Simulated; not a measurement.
**HgPd: how the free axis answers a strain**

HgPd, P4/mmm, a = 3.070 Å, c = 3.817 Å. The structure is a COD entry; whether it is the stable form wasn't checked. The program: PBE, PAW, 420 eV, Γ-centred 14×14×12 mesh on 2 atoms, Gaussian smearing 0.10 eV; no spin polarisation. Series: uniaxial strain along c, with a, b and atoms relaxed; x is the strain in per cent. y is the change of a in per cent of 3.070 Å.

| x (%) | y (%) |
| --- | --- |
| -4.5 | ? |
| -3.0 | 1.45 |
| -1.5 | 0.67 |
| 0.0 | 0.00 |
| 1.5 | -0.60 |
| 3.0 | -1.16 |
| 4.5 | -1.68 |

Problem. Fit y = c1 x + c2 x² to the other rows, say what c1 measures, and predict the missing y.

Solution. Least squares on the rows shown. y = −0.4354 x + 0.01447 x². So −c1 = 0.435 is Poisson's ratio for this pair of axes. At x = -4.5 the fit asked for gives 2.25 %. The run gave 2.23 %, so the fit is 0.02 % too high, within twice the rms miss on the fitted rows (0.02 %).

Spin–orbit coupling is left out, which can shift energies with elements as heavy as these.

Wall-clock times with 2 atoms in the input, where recorded: PBE single point, 10 s; PBE cell relaxation (6 runs), 50 to 63 s each. They ran on one thread (processor not recorded). The times give a sense of scale, and aren't a controlled comparison. The program was a development build.
